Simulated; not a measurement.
# Orbital-resolved density of states of KYS$_{2}$

```xyz
4
Lattice="2.0108 1.1609 7.2947 -2.0108 1.1609 7.2947 0.0000 -2.3219 7.2947" Properties=species:S:1:pos:R:3 pbc="T T T"
K     0.0000    0.0000    0.0000
Y     0.0000    0.0000   10.9420
S     0.0000    0.0000    5.1305
S     0.0000    0.0000   16.7535
```

Atom numbers follow the list: K1, Y2, S3, S4.

The cell is a measured one (Crystallography Open Database entry 2105803); the temperature and pressure of the measurement aren't taken into account, and nothing was relaxed.

All numbers below come from DFT, PBE, all-electron LAPW, scalar-relativistic.

Sampling and basis: a Γ-centred 9×9×9 k mesh, Fermi–Dirac smearing of 0.01 eV, basis error target 0.5 meV/atom, no spin polarisation.

States per eV for one atom of each kind, in 0.4 eV bins named by their centres, from the valence-band top, projected on a minimal set of Löwdin-orthogonalised atomic shells; orbitals are real harmonics on the Cartesian axes, equal curves share a column, and empty bins are left out, as is all above 5.2 eV, near the top of the computed bands.

Y2 4d:

```
# E all dz2 dxz=dyz dx2-y2=dxy
-12.7 0.03 0.00 0.01 0.00
-12.3 0.03 0.00 0.01 0.00
-11.1 0.01 0.00 0.00 0.00
-10.7 0.51 0.00 0.15 0.10
-10.3 0.20 0.00 0.06 0.04
-3.1 0.02 0.00 0.00 0.01
-2.7 0.39 0.07 0.07 0.09
-2.3 0.49 0.14 0.07 0.11
-1.9 0.54 0.02 0.08 0.18
-1.5 1.57 0.29 0.38 0.26
-1.1 0.37 0.06 0.11 0.05
-0.7 0.22 0.01 0.07 0.03
-0.3 0.08 0.01 0.03 0.01
2.5 0.29 0.12 0.04 0.04
2.9 1.15 0.44 0.18 0.18
3.3 1.95 0.65 0.33 0.32
3.7 1.28 0.47 0.19 0.21
4.1 1.51 0.56 0.16 0.31
4.5 1.85 0.60 0.17 0.46
4.9 3.12 0.78 0.25 0.92
```

K1 3p:

```
# E all pz px=py
-12.7 4.06 0.63 1.72
-12.3 10.30 4.06 3.12
-11.1 0.05 0.04 0.01
-10.7 0.26 0.11 0.07
-10.3 0.18 0.10 0.04
-2.7 0.01 0.01 0.00
-2.3 0.01 0.01 0.00
-1.9 0.02 0.01 0.00
-1.5 0.03 0.01 0.01
-1.1 0.01 0.00 0.00
-0.7 0.01 0.00 0.01
-0.3 0.01 0.00 0.00
```

S3 3p:

```
# E all pz px=py
-12.7 0.02 0.01 0.00
-12.3 0.03 0.01 0.01
-10.7 0.01 0.00 0.00
-3.1 0.04 0.01 0.02
-2.7 0.86 0.22 0.32
-2.3 1.37 0.57 0.40
-1.9 1.53 0.38 0.57
-1.5 3.16 1.09 1.04
-1.1 1.64 0.53 0.56
-0.7 2.29 0.78 0.76
-0.3 1.28 0.52 0.38
0.1 0.04 0.00 0.02
2.5 0.02 0.01 0.00
2.9 0.08 0.05 0.02
3.3 0.11 0.05 0.03
3.7 0.06 0.03 0.02
4.1 0.11 0.04 0.03
4.5 0.13 0.05 0.04
4.9 0.15 0.05 0.05
```

K1 4s:

```
# E all
-12.7 0.03
-12.3 0.02
-11.1 0.06
-10.7 0.11
-10.3 0.04
-2.7 0.05
-2.3 0.11
-1.9 0.08
-1.5 0.06
-1.1 0.02
-0.7 0.04
-0.3 0.02
2.5 0.02
2.9 0.05
3.3 0.06
3.7 0.04
4.1 0.13
4.5 0.18
4.9 0.39
```

Y2 5s:

```
# E all
-12.7 0.04
-12.3 0.02
-11.1 0.13
-10.7 0.27
-10.3 0.03
-3.1 0.01
-2.7 0.25
-2.3 0.23
-1.9 0.03
-1.5 0.05
-1.1 0.02
-0.7 0.01
-0.3 0.01
2.5 0.01
2.9 0.04
3.3 0.04
3.7 0.02
4.1 0.04
4.5 0.04
4.9 0.09
```

S3 3s:

```
# E all
-12.7 0.10
-12.3 0.08
-11.1 0.24
-10.7 2.19
-10.3 1.55
-2.7 0.02
-2.3 0.03
-1.9 0.01
-1.5 0.02
-1.1 0.02
-0.7 0.01
3.3 0.01
4.1 0.01
4.5 0.04
4.9 0.09
```

The run behind this (4 atoms in its input) took 78 s of wall time on one thread (processor not recorded). The program was a development build.
